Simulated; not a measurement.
Level of theory: DFT PBE, scalar-relativistic, plane waves, PAW. All cells share a 420 eV cutoff and Γ-centred k meshes spaced at most about 0.3 Å⁻¹ (about 0.25 or finer for metals, 2π included). No spin polarisation.

Each guess is relaxed in cell and atoms at zero pressure, on a coarse mesh first where it starts far from rest and then on a converged one. The steps can't lower the symmetry of the start, but it can rise. Energies are static (0 K, no zero-point motion).

This guess for CsAs isn't its lowest structure:

```cif
data_structure
_symmetry_space_group_name_H-M 'F-43m'
_symmetry_Int_Tables_number 216
_cell_length_a 6.8943
_cell_length_b 6.8943
_cell_length_c 6.8943
_cell_angle_alpha 90.000
_cell_angle_beta 90.000
_cell_angle_gamma 90.000
_cell_volume 327.70
loop_
_atom_site_label
_atom_site_type_symbol
_atom_site_symmetry_multiplicity
_atom_site_Wyckoff_symbol
_atom_site_fract_x
_atom_site_fract_y
_atom_site_fract_z
_atom_site_occupancy
Cs1 Cs 4 a 0.00000 0.00000 0.00000 1
As1 As 4 c 0.25000 0.25000 0.25000 1
```

**Question.** Where does the relaxation end?

**Answer.** F-43m at 41.0 Å³/atom → F-43m (zinc blende type) at 69.6 Å³/atom. Conventional cell: a = 8.226 Å. Around Cs lie 4 As at 3.56 Å; As has 4 Cs at 3.56 Å.

```cif
data_structure
_symmetry_space_group_name_H-M 'F-43m'
_symmetry_Int_Tables_number 216
_cell_length_a 8.2256
_cell_length_b 8.2256
_cell_length_c 8.2256
_cell_angle_alpha 90.000
_cell_angle_beta 90.000
_cell_angle_gamma 90.000
_cell_volume 556.54
loop_
_atom_site_label
_atom_site_type_symbol
_atom_site_symmetry_multiplicity
_atom_site_Wyckoff_symbol
_atom_site_fract_x
_atom_site_fract_y
_atom_site_fract_z
_atom_site_occupancy
Cs1 Cs 4 a 0.00000 0.00000 0.00000 1
As1 As 4 c 0.25000 0.25000 0.25000 1
```

**Question.** Compare it with the lowest CsAs structure at this level.

**Answer.** It lies 1.19 eV/atom above the lowest of the 7 forms computed, a structure that the Crystallography Open Database (COD) lists. Space group P-62m (No. 189), hexagonal, a = 12.576 Å, c = 10.611 Å. Cs on a site of symmetry m has 4 As at 3.55–3.72 Å, 6 Cs at 3.95–4.30 Å, 4 As at 4.00–4.07 Å and 1 Cs at 4.79 Å; around Cs on a second site of symmetry m lie 7 As at 3.85–4.20 Å, 6 Cs at 3.95–4.46 Å and 1 Cs at 5.00 Å; Cs on a site of symmetry 3m is surrounded by 3 As at 3.65 Å, 4 Cs at 3.90–3.95 Å, 6 As at 4.32 Å and 3 Cs at 4.79 Å; As on a site of symmetry m is surrounded by 2 As at 2.50 Å, 6 Cs at 3.68–4.05 Å and 2 Cs at 4.32 Å; 4 more sites not described. That form has 40.4 Å³/atom and a gap of 0.72 eV on its mesh; the guess's end has none. Counting As atoms around Cs (those within 1.25 times the shortest such distance or 1.15 times the sum of covalent radii, 1.27 where that leaves under three; a plus sign parts nearer from farther groups; a slash parts the counts of unlike sites), the guess's end has Cs 4 and the lowest form has Cs 7/8/3+6. The lowest form holds As–As units of three or more atoms (shortest 2.48 Å); in the guess's end the shortest As–As distance is 5.82 Å.

Kohn–Sham gaps at this level usually fall short of measured ones. Some candidate types were left out of the draw beforehand, so a known form may be missing.
